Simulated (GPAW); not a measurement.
Set up this calculation in GPAW 26.7.0, as an ASE script.

- Task: relaxation of cell and atoms
- Functional: PBEsol
- Potentials or basis: PAW data sets generated in the run's folder for this functional
- Cutoff: 600 eV
- Basis: pw
- k mesh: 11 × 11 × 10
- Occupations: fermi-dirac, width 0.05 eV
- Spin: no spin polarisation
- Maxiter: 150
- Optimizer: BFGS
- Fmax: 0.02 eV/Å
- Max steps: 60
- Convergence: density=1e-05 forces=0.0001

The system is Ge.

```
CELL_PARAMETERS angstrom
1.39715 -2.60052 0.00000
1.39715 2.60052 0.00000
0.00000 0.00000 2.69823
ATOMIC_POSITIONS crystal
Ge 0.50000 0.50000 0.00000
```

This isn't the form of Ge at room conditions, which is diamond.

These files were run (other wordings do the same):

run.py

```python
from ase import Atoms
from ase.filters import FrechetCellFilter
from ase.io import write
from ase.optimize import BFGS
from gpaw import GPAW, PW, setup_paths

setup_paths.insert(0, '.')

atoms = Atoms(['Ge'],
              cell=[[1.397149, -2.600516, 0.0],
                    [1.397149, 2.600516, 0.0],
                    [0.0, 0.0, 2.698231]],
              scaled_positions=[[0.5, 0.5, 0.0]],
              pbc=True)

calc = GPAW(mode=PW(600),
            xc='PBEsol',
            kpts={'size': (11, 11, 10), 'gamma': True},
            occupations={'name': 'fermi-dirac', 'width': 0.05},
            nbands=8,
            convergence={'density': 1e-05, 'forces': 0.0001},
            maxiter=150,
            txt='gpaw.txt')
atoms.calc = calc
opt = BFGS(FrechetCellFilter(atoms), trajectory='relax.traj', logfile='-')
done = opt.run(fmax=0.02, steps=60)
calc.write('gs.gpw')
write('result.traj', atoms)
print('Converged:', done)
print('Cell:', atoms.cell.cellpar().round(4))
print('Volume:', round(atoms.get_volume(), 4))
print(atoms.get_scaled_positions().round(5))
```

Potentials or basis: PAW data sets generated in the run's folder for this functional, pw.

The run is started by

```bash
$ gpaw-setup -f PBEsol Ge
$ OMP_NUM_THREADS=1 python run.py
```

It gave:

```yaml
Relaxed_volume: 18.36 Å³/atom
Relaxed_cell: a = 2.829 Å, b = 2.829 Å, c = 2.671 Å, α = 90.00°, β = 90.00°, γ = 120.85°
Space_group_after_relaxing_to_0.05_Å: Cmmm (No. 65)
Energy_gained_by_relaxing: 21.9 meV/atom
Ionic_steps: 8
Pressure_after_relaxing: 0.0 GPa
Band_gap_on_the_k_mesh: none (metal or under the smearing width)
```

Caveat: the real-space grid changes only in steps as the cell moves.

Wall time 2.2 min on 1 thread of Arm Neoverse V1 (shared host), peak memory 0.23 GiB.
